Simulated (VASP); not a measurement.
The system is SiC (Moissanite 3C).

```
Si C
1.0
     0.00000    2.17900    2.17900
     2.17900    0.00000    2.17900
     2.17900    2.17900    0.00000
Si C
1 1
Direct
  0.00000 0.00000 0.00000
  0.75000 0.75000 0.75000
```

- Program: VASP 6.6.1
- Task: relaxation of cell and atoms
- Functional: revPBE
- Potentials or basis: VASP PAW PBE potentials, release 64 (Si, C)
- Cutoff: 600 eV
- k mesh: 10 × 10 × 10
- Occupations: fermi-dirac, width 0.05 eV
- Spin: no spin polarisation

At the start: pressure 5.2 GPa; volume 10.35 Å³/atom.

Where does the relaxation end?

Over 3 steps the energy falls by 3.9 meV/atom and the volume is 10.60 Å³/atom (+2.4 %); space group F-43m (No. 216, to 0.05 Å).

The path:
```tsv
step	energy change (eV)	largest force (eV/Å)	pressure (GPa)	volume (Å³)
1	0.0000	0.0000	5.18	20.69
2	0.0000	0.0000	-4.77	21.71
3	-0.0079	0.0000	0.00	21.19
```

Final structure:
```
Si C
1.0
     0.00000    2.19639    2.19639
     2.19639    0.00000    2.19639
     2.19639    2.19639    0.00000
Si C
1 1
Cartesian
  0.0000 0.0000 0.0000
  3.2946 3.2946 3.2946
```

Caveat: the PAW data sets were made with another functional, which shifts forces and pressure a little.

Run time: the revPBE cell relaxation behind this (2 atoms in its input) took 11 s of wall time on one MPI rank of Intel Xeon 6975P-C (Granite Rapids). Launch command: `mpirun -np 1 vasp_std > vasp.out`. The host was shared, so the time is rough.
